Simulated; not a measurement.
## Ca: competing structures

Level of theory: DFT PBE, scalar-relativistic, plane waves, PAW. All cells share a 420 eV cutoff and Γ-centred k meshes spaced at most 0.3 Å⁻¹ (0.19 for metals, 2π included).

These are static lattice energies at zero pressure. Larger cells and other orderings weren't all tried, so the list isn't exhaustive. For metals, differences of a few meV/atom aren't resolved. No dispersion correction is applied, so the spacing between layers, chains or molecules is poorly fixed, and with it the volume and density (Ca R-3m). No run is spin-polarised.

```tsv
#	started from	space group	atoms	V (Å³/atom)	ΔE (meV/atom)	gap on mesh (eV)
1	database cell	Fm-3m (No. 225)	1	42.2	0	0.00
2	database cell	I4/mmm (No. 139)	1	42.2	2	0.00
3	hcp type	P6_3/mmc (No. 194)	2	42.3	3	0.00
4	samarium (9R) type	R-3m (No. 166)	3	42.4	3	0.00
5	database cell	P6_3/mmc (No. 194)	4	42.2	4	0.00
6	database cell	I4/mmm (No. 139)	1	42.0	15	0.00
7	bcc type	Im-3m (No. 229)	1	42.1	17	0.00
8	beta-tungsten (A15) type	Pm-3n (No. 223)	8	42.5	40	0.00
9	omega type	P6/mmm (No. 191)	3	42.9	54	0.00
10	sites of a reported S cell, changed	R-3c (No. 167)	6	42.9	105	0.00
11	sites of a reported O cell, changed	R-3m (No. 166)	2	43.2	119	0.00
12	sites of a reported Ga cell	Cmcm (No. 63)	2	43.1	126	0.00
13	sites of a reported C cell, changed	R-3m (No. 166)	8	53.4	128	0.00
14	alpha-gallium type, changed	Fmmm (No. 69)	2	43.1	129	0.00
15	simple hexagonal type	P6/mmm (No. 191)	1	42.8	230	0.00
16	beta-tin type	I4_1/amd (No. 141)	2	43.0	259	0.00
17	alpha-boron type, changed	R-3m (No. 166)	12	56.5	554	0.00
18	a random cell	P-43m (No. 215)	5	50.3	555	0.00
19	sites of a reported Si cell, changed	Ia-3d (No. 230)	8	50.8	751	0.00
20	diamond type	Fd-3m (No. 227)	2	80.0	1047	0.00
```

The first two are tied within the noise. The first: Space group Fm-3m (No. 225), cubic, a = 5.525 Å. Ca has 12 Ca at 3.91 Å.

```cif
data_structure
_symmetry_space_group_name_H-M 'Fm-3m'
_symmetry_Int_Tables_number 225
_cell_length_a 5.5253
_cell_length_b 5.5253
_cell_length_c 5.5253
_cell_angle_alpha 90.000
_cell_angle_beta 90.000
_cell_angle_gamma 90.000
_cell_volume 168.68
loop_
_atom_site_label
_atom_site_type_symbol
_atom_site_symmetry_multiplicity
_atom_site_Wyckoff_symbol
_atom_site_fract_x
_atom_site_fract_y
_atom_site_fract_z
_atom_site_occupancy
Ca1 Ca 4 a 0.00000 0.00000 0.00000 1
```

The second: Space group I4/mmm (No. 139), tetragonal, a = 3.918 Å, c = 5.502 Å. Ca has 12 Ca at 3.90–3.92 Å.

Cost: 53 of the runs behind this (PBE cell relaxation) took 3.9 s to 5.7 min of wall time each (median 29 s), on 1 to 4 threads of various AMD EPYC, Arm Neoverse and Intel Xeon processors (where recorded). Some hosts were shared with other jobs. The program was a development build.
